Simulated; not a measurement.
## GdAl4Ni with hamiltonian.xc, scf.occupations.width, scf.occupations.method changed

All numbers are calculated (PBEsol, collinear spin, no spin-orbit coupling; PAW set soft_2, 420 eV, k-mesh 4×4×4), not measured. These are the settings of the reference run.

Cell:

```
cell
1.0
    -4.0452    0.0000    6.5444
    -4.0452    0.0000   -6.5444
     2.0226   -7.6893    0.0000
Al Gd Ni
16 4 4
Direct
  0.7500 0.7500 0.0000
  0.2500 0.2500 0.0000
  0.5000 0.0000 0.0000
  0.0000 0.5000 0.0000
  0.4133 0.6633 0.1531
  0.9133 0.1633 0.1531
  0.5867 0.3367 0.8469
  0.0867 0.8367 0.8469
  0.8187 0.8707 0.3788
  0.3187 0.3707 0.3788
  0.1813 0.1293 0.6212
  0.6813 0.6293 0.6212
  0.6207 0.0687 0.3788
  0.1207 0.5687 0.3788
  0.3793 0.9313 0.6212
  0.8793 0.4313 0.6212
  0.8165 0.0665 0.7662
  0.3165 0.5665 0.7662
  0.1835 0.9335 0.2338
  0.6835 0.4335 0.2338
  0.4879 0.7379 0.4515
  0.9879 0.2379 0.4515
  0.5121 0.2621 0.5485
  0.0121 0.7621 0.5485
```

The reference run of this cell is solved again as a single point with these keys changed:

| key | reference run | changed run |
| --- | --- | --- |
| hamiltonian.xc | pbesol | revpbe |
| scf.occupations.width | 0.05 | not typed |
| scf.occupations.method | gaussian | tetrahedron |

Problem. How does the changed run end?

Solution. 

```
               quantity  reference run  changed run
         pressure (GPa)            0.0          4.8
   largest force (eV/Å)           0.02         0.14
   gap on the mesh (eV)           0.00         0.00
moment of the cell (μB)          27.98        27.97
```

The Hamiltonian isn't the same, so energies aren't compared. It took 21 iterations.

Caveats: the reference run: Gd without a U keeps its half-filled shell, but its 4f levels lie too near the Fermi level; the reference run: open f or d shells may hold a state above the lowest; a single point, atoms not relaxed again; the program warns that forces and stress by tetrahedra needn't match the slope of the energy.

Of two timed runs behind this (inputs of 24 atoms), the shorter took 56 s of wall time and the longer 58 s, on 8 threads of Arm Neoverse V1. Among them: PBEsol single point, 56 s. Launch command: `dft run input.yaml --threads 8 --pin off --max-ram 14336MiB --backend cpu --events-out ev --progress --plain --runs-dir out`. The hosts were shared, and the program was a development build.
